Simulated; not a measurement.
## HfAu under changes of volume

One of the cells (19.179 Å³/atom); the others are scaled copies at fixed shape and fractional positions:

```
CELL_PARAMETERS angstrom
3.48386 0.00000 0.00000
0.00000 3.48386 0.00000
0.00000 0.00000 6.32052
ATOMIC_POSITIONS crystal
Au 0.50000 0.00000 0.62857
Au 0.00000 0.50000 0.37143
Hf 0.50000 0.00000 0.14842
Hf 0.00000 0.50000 0.85158
```

The cell comes from a database or a generator and needn't be the stable form of this composition.

| Item | Value |
| --- | --- |
| Program | unnamed code |
| Functional | PBE |
| Potentials or basis | built-in PAW |
| Cutoff | 420 eV (not typed: the program's choice for these potentials) |
| k mesh | 8 × 8 × 4 |
| Occupations | fermi-dirac, width 0.05 eV |
| Spin | no spin polarisation |

| volume (Å³/atom) | energy over the lowest point (meV/atom) | pressure (GPa) | largest force (eV/Å) |
| --- | --- | --- | --- |
| 18.028 | 71.87 | 15.2 | 0.377 |
| 18.411 | ? | ? | ? |
| 18.795 | 18.77 | 7.3 | 0.202 |
| 19.179 | 5.55 | 3.9 | 0.132 |
| 19.562 | 0.00 | 0.8 | 0.071 |
| 19.946 | 1.32 | -1.9 | 0.019 |
| 20.329 | 8.80 | -4.3 | 0.039 |

Question: What does the run at 18.411 Å³/atom give?

Answer: Energy over the lowest point 40.55 meV/atom; pressure 11.0 GPa; largest force 0.284 eV/Å.

Worked out: A Birch-Murnaghan fit of order 3 (a polynomial in V^(-2/3)) to the other rows has its minimum at 19.68 Å³/atom with B0 = V·E''(V) = 142 GPa and B' = 4.6 at fixed shape and positions, which overstates the stiffness. It gives 40.58 meV/atom at 18.411 Å³/atom, against the run's 40.55, and -dE/dV = 11.0 GPa, against 11.0.

Energies are extrapolated to zero smearing.

Run times: 7 timed runs behind this (PBE single point; inputs of 4 atoms) took 4 to 5.6 s of wall time each (median 4.3 s), on 2 threads of Intel Xeon Platinum 8223CL (Skylake/Cascade Lake). Launch command: `dft run input.yaml --threads 2 --pin off --max-ram 5120MiB --backend cpu --events-out ev --progress --plain --runs-dir out`. The hosts were shared, so the times are rough. The program was a development build.
